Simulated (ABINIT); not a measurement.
# Cu (Fm-3m) in ABINIT: notebook, part 2 of 3

ABINIT 10.8.3 (patched build).

## (3) Band structure, LDA

run.abi

```
# Datasets: ground state, then fixed potential
ndtset 2

# Pseudopotentials
pp_dirpath "./"
pseudos "Cu.LDA_PW-JTH.xml"

# Structure
acell 3*1.0 Angstrom
rprim
     0.0000000000     1.8075000000     1.8075000000
     1.8075000000     0.0000000000     1.8075000000
     1.8075000000     1.8075000000     0.0000000000
ntypat 1
znucl 29
natom 1
typat 1
xred
     0.0000000000     0.0000000000     0.0000000000

# Plane-wave basis
ecut 20.0
pawecutdg 40.0

# Exchange and correlation
ixc 7

# Bands and occupations
occopt 3
tsmear 0.05 eV

# SCF cycle
nstep 100

# Output
iomode 3
prtwf 0
prteig 0
prtebands 0
enunit 1
prtden1 1

# Dataset 1
kptopt1 1
ngkpt1 13 13 13
nshiftk1 1
shiftk1 0.0 0.0 0.0
nband1 14
tolvrs1 1.0e-9

# Dataset 2: bands along G-X-W-K-G-L-U-W-L-K
iscf2 -2
getden2 1
nband2 18
nbdbuf2 2
tolwfr2 1.0e-12
kptopt2 -9
ndivsm2 6
prteig2 1
prtvol2 -3
kptbounds2
     0.0000000000     0.0000000000     0.0000000000
     0.5000000000     0.0000000000     0.5000000000
     0.5000000000     0.2500000000     0.7500000000
     0.3750000000     0.3750000000     0.7500000000
     0.0000000000     0.0000000000     0.0000000000
     0.5000000000     0.5000000000     0.5000000000
     0.6250000000     0.2500000000     0.6250000000
     0.5000000000     0.2500000000     0.7500000000
     0.5000000000     0.5000000000     0.5000000000
     0.3750000000     0.3750000000     0.7500000000
```

Potentials or basis: JTH PAW LDA v2.0.

Launch:

```console
abinit run.abi > log 2>&1
```

run.abo:

```text
.Version 10.8.3 of ABINIT
 DATASET    1 : space group Fm -3 m (#225); Bravais cF (face-center cubic)
================================================================================
 Values of the parameters that define the memory need for DATASET  1.
     intxc =       0    ionmov =       0      iscf =      17    lmnmax =      18
     lnmax =       6     mgfft =      20  mpssoang =       3    mqgrid =    3001
     natom =       1  nloc_mem =       2    nspden =       1   nspinor =       1
    nsppol =       1      nsym =      48    n1xccc =       1    ntypat =       1
    occopt =       3   xclevel =       1
       mpw =         349          nfft =        8000          nkpt =          84
 PAW method is used; the additional fine FFT grid is defined by:
   mgfftf=        30    nfftf =     27000
================================================================================
================================================================================

 DATASET    2 : space group Fm -3 m (#225); Bravais cF (face-center cubic)
================================================================================
 Values of the parameters that define the memory need for DATASET  2.
     intxc =       0    ionmov =       0      iscf =      -2    lmnmax =      18
     lnmax =       6     mgfft =      20  mpssoang =       3    mqgrid =    3001
     natom =       1  nloc_mem =       2    nspden =       1   nspinor =       1
    nsppol =       1      nsym =      48    n1xccc =       1    ntypat =       1
    occopt =       3   xclevel =       1
       mpw =         360          nfft =        8000          nkpt =         103
 PAW method is used; the additional fine FFT grid is defined by:
   mgfftf=        30    nfftf =     27000
================================================================================
================================================================================

--------------------------------------------------------------------------------
------------- Echo of variables that govern the present computation ------------
--------------------------------------------------------------------------------
 -outvars: echo values of preprocessed input variables --------
            acell      1.8897261259E+00  1.8897261259E+00  1.8897261259E+00 Bohr
              amu      6.35460000E+01
             ecut      2.00000000E+01 Hartree
           enunit           1
           getden1          0
           getden2          1
             iscf1         17
             iscf2         -2
              ixc           7
           jdtset        1    2
           kptopt1          1
           kptopt2         -9
         kptrlatt       13    0    0      0   13    0      0    0   13
          kptrlen1     6.27965122E+01
          kptrlen2     3.00000000E+01
            natom           1
            nband1         14
            nband2         18
           nbdbuf1          0
           nbdbuf2          2
           ndtset           2
           ndivsm1          0
           ndivsm2          6
            ngfft          20      20      20
          ngfftdg          30      30      30
             nkpt1         84
             nkpt2        103
            nstep         100
             nsym          48
           ntypat           1
           occopt           3
        pawecutdg      4.00000000E+01 Hartree
[... 256 lines left out ...]
  1.4387E-01  1.4387E-01  1.7491E-01  1.7491E-01  1.0987E+00  1.1825E+00
  1.1825E+00  1.1825E+00  1.2713E+00  1.2713E+00  1.2713E+00  1.4206E+00
 Non-SCF case, kpt    2 (  0.02941  0.00000  0.02941), residuals and eigenvalues=
  3.72E-13  3.81E-13  4.35E-13  8.56E-13  3.39E-13  5.64E-13  1.49E-13  9.26E-14
  1.66E-13  1.35E-13  7.88E-13  6.03E-13  4.30E-13  1.24E-13  2.33E-13  4.95E-13
  3.14E-13  1.50E-08
[... 696 lines left out ...]
 Non-SCF case, kpt  102 (  0.38750  0.38750  0.72500), residuals and eigenvalues=
  3.52E-13  2.20E-13  9.36E-13  3.02E-13  1.18E-13  6.13E-13  6.19E-14  2.12E-13
  2.62E-13  4.68E-13  6.54E-14  2.86E-14  4.96E-13  9.33E-13  3.92E-13  3.69E-13
  5.17E-13  1.34E-07
 -3.8515E+00 -2.3027E+00 -2.3021E+00 -2.3008E+00  1.0027E-01  1.0788E-01
  1.4835E-01  1.7675E-01  1.9283E-01  4.1480E-01  4.4195E-01  5.6141E-01
  8.2573E-01  9.7204E-01  1.3652E+00  1.5657E+00  1.6033E+00  1.7211E+00
 Non-SCF case, kpt  103 (  0.37500  0.37500  0.75000), residuals and eigenvalues=
  2.66E-13  1.92E-13  4.22E-13  8.32E-13  8.00E-13  6.31E-13  7.49E-13  3.58E-13
  4.40E-13  6.44E-13  1.91E-13  2.78E-13  3.39E-13  1.28E-13  7.64E-13  3.60E-13
  3.64E-13  5.26E-09
 -3.8515E+00 -2.3028E+00 -2.3020E+00 -2.3009E+00  9.7197E-02  1.0555E-01
  1.5348E-01  1.7992E-01  1.9383E-01  4.1337E-01  4.6534E-01  5.4192E-01
  8.0931E-01  9.6614E-01  1.3166E+00  1.5985E+00  1.6415E+00  1.7415E+00

--- !ResultsGS
iteration_state: {dtset: 2, }
comment   : Summary of ground state results
lattice_vectors:
- [  0.0000000,   3.4156800,   3.4156800, ]
- [  3.4156800,   0.0000000,   3.4156800, ]
- [  3.4156800,   3.4156800,   0.0000000, ]
lattice_lengths: [   4.83050,    4.83050,    4.83050, ]
lattice_angles: [ 60.000,  60.000,  60.000, ] # degrees, (23, 13, 12)
lattice_volume:   7.9700586E+01
convergence: {deltae:  0.000E+00, res2:  0.000E+00, residm:  9.977E-13, diffor:  0.000E+00, }
etotal    :  -1.98101679E+02
entropy   :   0.00000000E+00
fermie    :   2.61778108E-01
cartesian_stress_tensor: null
pressure_GPa: null
xred      :
- [  0.0000E+00,   0.0000E+00,   0.0000E+00, Cu]
cartesian_forces: null
force_length_stats: {min: null, max: null, mean: null, }
...

 Integrated electronic density in atomic spheres:
 ------------------------------------------------
 Atom  Sphere_radius  Integrated_density
    1        2.00090         17.37386420

================================================================================

 ----iterations are completed or convergence reached----

 Mean square residual over all n,k,spin=   41.296E-14; max=  99.775E-14
 reduced coordinates (array xred) for    1 atoms
       0.000000000000      0.000000000000      0.000000000000

 cartesian coordinates (angstrom) at end:
    1      0.00000000000000     0.00000000000000     0.00000000000000
 length scales=  1.889726125908  1.889726125908  1.889726125908 bohr
              =  1.000000000000  1.000000000000  1.000000000000 angstroms
 Eigenvalues (   eV  ) for nkpt= 103  k points:
 kpt#   1, nband= 18, wtk=  1.00000, kpt=  0.0000  0.0000  0.0000 (reduced coord)
-104.82353  -62.57578  -62.57578  -62.57578   -2.43980    3.91497    3.91497    3.91497
   4.75942    4.75942   29.89625   32.17822   32.17822   32.17822   34.59266   34.59266
  34.59266   38.65687
 kpt#   2, nband= 18, wtk=  1.00000, kpt=  0.0294  0.0000  0.0294 (reduced coord)
-104.82337  -62.57667  -62.57613  -62.57613   -2.39775    3.90234    3.92508    3.92508
   4.74790    4.76409   29.71991   31.64321   31.64321   32.00365   34.85969   35.15593
  35.15593   38.77110
 kpt#   3, nband= 18, wtk=  1.00000, kpt=  0.0588  0.0000  0.0588 (reduced coord)
-104.82288  -62.57961  -62.57751  -62.57751   -2.27206    3.86456    3.95496    3.95496
   4.71399    4.77796   29.28175   30.62373   30.62373   31.54418   35.56921   36.25843
  36.25843   38.60688
 kpt#   4, nband= 18, wtk=  1.00000, kpt=  0.0882  0.0000  0.0882 (reduced coord)
-104.82209  -62.58388  -62.57921  -62.57921   -2.06405    3.80389    4.00496    4.00496
   4.65967    4.80059   28.72960   29.51860   29.51860   30.92109   36.57200   37.21089
  37.49796   37.49796
 kpt#   5, nband= 18, wtk=  1.00000, kpt=  0.1176  0.0000  0.1176 (reduced coord)
[... 381 lines left out ...]
   5.24943    9.93706   11.42256   17.80134   23.65089   26.88004   39.62223   39.98017
  41.33947   46.97425
 kpt# 101, nband= 18, wtk=  1.00000, kpt=  0.4000  0.4000  0.7000 (reduced coord)
-104.80537  -62.66186  -62.63888  -62.60559    2.77467    3.02245    3.91598    4.68744
   5.24178   10.67896   11.69255   16.39262   23.01546   26.64764   38.49904   41.36714
  42.37962   46.76162
 kpt# 102, nband= 18, wtk=  1.00000, kpt=  0.3875  0.3875  0.7250 (reduced coord)
-104.80495  -62.66054  -62.64223  -62.60816    2.72849    2.93546    4.03678    4.80953
   5.24711   11.28716   12.02613   15.27661   22.46934   26.45043   37.14869   42.60559
  43.62828   46.83403
 kpt# 103, nband= 18, wtk=  1.00000, kpt=  0.3750  0.3750  0.7500 (reduced coord)
-104.80470  -62.66299  -62.64087  -62.60996    2.64486    2.87221    4.17641    4.89588
   5.27434   11.24837   12.66255   14.74650   22.02257   26.28988   35.82731   43.49730
  44.66866   47.38973

== END DATASET(S) ==============================================================
================================================================================

 -outvars: echo values of variables after computation  --------
            acell      1.8897261259E+00  1.8897261259E+00  1.8897261259E+00 Bohr
           etotal1    -1.9810167856E+02
            fcart1    -0.0000000000E+00 -0.0000000000E+00 -0.0000000000E+00
            rprim      0.0000000000E+00  1.8075000000E+00  1.8075000000E+00
                       1.8075000000E+00  0.0000000000E+00  1.8075000000E+00
                       1.8075000000E+00  1.8075000000E+00  0.0000000000E+00
           strten1     5.8726113454E-04  5.8726113454E-04  5.8726113454E-04
                       0.0000000000E+00  0.0000000000E+00  0.0000000000E+00
 Calculation completed.
```

What came out:

* Free energy: -5390.6213 eV
* Band gap on the k mesh: none (metal or under the smearing width)
* Valence electrons inside the program's atomic spheres: Cu 17.37 (radii [1.0588] Å)

Levels at the corners of the path, in eV from the Fermi level:
```tsv
point	band 7	band 8	band 9	band 10	band 11	band 12
Γ	-3.21	-3.21	-2.36	-2.36	22.77	25.05
X	-1.80	-1.65	-1.65	1.26	6.93	12.82
W	-3.72	-2.41	-1.65	6.00	6.00	8.20
K	-2.95	-2.23	-1.85	4.13	5.54	7.62
Γ	-3.21	-3.21	-2.36	-2.36	22.77	25.05
L	-3.24	-1.79	-1.79	-1.20	3.55	21.22
U	-2.95	-2.23	-1.85	4.13	5.54	7.62
W	-3.72	-2.41	-1.65	6.00	6.00	8.20
L	-3.24	-1.79	-1.79	-1.20	3.55	21.22
K	-2.95	-2.23	-1.85	4.13	5.54	7.62
```

Caveat: the cutoff is too short for stress, so the log's stress isn't used.

## (4) Equation of state, AM05

run.abi

```
# Datasets: one volume each
ndtset 7
getwfk -1
scalecart1 3*0.9795861087
scalecart2 3*0.9864848297
scalecart3 3*0.9932883884
scalecart4 3*1.0000000000
scalecart5 3*1.0066227096
scalecart6 3*1.0131594038
scalecart7 3*1.0196128224

# Pseudopotentials
pp_dirpath "./"
pseudos "Cu.GGA_PBE-JTH.xml"

# Structure
acell 4.8305009387 4.8305009387 4.8305009387
rprim
     0.0000000000     0.7071067812     0.7071067812
     0.7071067812     0.0000000000     0.7071067812
     0.7071067812     0.7071067812     0.0000000000
ntypat 1
znucl 29
natom 1
typat 1
xred
     0.0000000000     0.0000000000     0.0000000000

# Plane-wave basis
ecut 20.0
pawecutdg 40.0

# k points
kptopt 1
ngkpt 13 13 13
nshiftk 1
shiftk 0.0 0.0 0.0

# Exchange and correlation
ixc -120135

# Bands and occupations
nband 14
occopt 3
tsmear 0.00183747

# SCF cycle
nstep 100
tolvrs 1.0e-9

# Output
iomode 3
prtwf 1
prtden 0
prteig 0
prtebands 0
enunit 1
```

Potentials or basis: JTH PAW PBE v2.0.

Launch:

```console
abinit run.abi > log 2>&1
```

run.abo:

```text
.Version 10.8.3 of ABINIT
 DATASET    1 : space group Fm -3 m (#225); Bravais cF (face-center cubic)
================================================================================
 Values of the parameters that define the memory need for DATASET  1.
     intxc =       0    ionmov =       0      iscf =      17    lmnmax =      18
     lnmax =       6     mgfft =      20  mpssoang =       3    mqgrid =    3001
     natom =       1  nloc_mem =       2    nspden =       1   nspinor =       1
    nsppol =       1      nsym =      48    n1xccc =       1    ntypat =       1
    occopt =       3   xclevel =       2
       mpw =         328          nfft =        8000          nkpt =          84
 PAW method is used; the additional fine FFT grid is defined by:
   mgfftf=        30    nfftf =     27000
================================================================================
================================================================================
[... 71 lines left out ...]
 DATASET    7 : space group Fm -3 m (#225); Bravais cF (face-center cubic)
[... 1376 lines left out ...]
            fcart6    -0.0000000000E+00 -0.0000000000E+00 -0.0000000000E+00
            fcart7    -0.0000000000E+00 -0.0000000000E+00 -0.0000000000E+00
            rprim1     0.0000000000E+00  6.9267198023E-01  6.9267198023E-01
                       6.9267198023E-01  0.0000000000E+00  6.9267198023E-01
                       6.9267198023E-01  6.9267198023E-01  0.0000000000E+00
[... 17 lines left out ...]
                       7.2097514092E-01  7.2097514092E-01  0.0000000000E+00
           strten1     6.2527796042E-05  6.2527796042E-05  6.2527796042E-05
                       0.0000000000E+00  0.0000000000E+00  0.0000000000E+00
           strten2     1.8092220886E-04  1.8092220886E-04  1.8092220886E-04
                       0.0000000000E+00  0.0000000000E+00  0.0000000000E+00
           strten3     2.8465676271E-04  2.8465676271E-04  2.8465676271E-04
                       0.0000000000E+00  0.0000000000E+00  0.0000000000E+00
           strten4     3.7781008197E-04  3.7781008197E-04  3.7781008197E-04
                       0.0000000000E+00  0.0000000000E+00  0.0000000000E+00
           strten5     4.6099323268E-04  4.6099323268E-04  4.6099323268E-04
                       0.0000000000E+00  0.0000000000E+00  0.0000000000E+00
           strten6     5.3318999417E-04  5.3318999417E-04  5.3318999417E-04
                       0.0000000000E+00  0.0000000000E+00  0.0000000000E+00
           strten7     5.9518818432E-04  5.9518818432E-04  5.9518818432E-04
                       0.0000000000E+00  0.0000000000E+00  0.0000000000E+00
 Calculation completed.
```

Results:

| Property | Result |
| --- | --- |
| Equilibrium volume | 11.31 Å³/atom |
| Bulk modulus | 167 GPa |
| Pressure derivative of the bulk modulus | 5.1 (rough: it moves with the points fitted) |

Energy against volume, from the lowest point:
| volume (Å³/atom) | energy (meV/atom) |
| --- | --- |
| 11.102 | 1.67 |
| 11.338 | 0.00 |
| 11.574 | 2.38 |
| 11.810 | 9.92 |
| 12.047 | 21.24 |
| 12.283 | 36.33 |
| 12.519 | 53.73 |

Caveat: the cutoff is too short for stress, so the log's stress isn't used; pressures at fixed basis lie under the slope of the energies; the PAW data sets were made with another functional, which shifts forces and pressure a little.

(Part 2 of 3 ends here.)
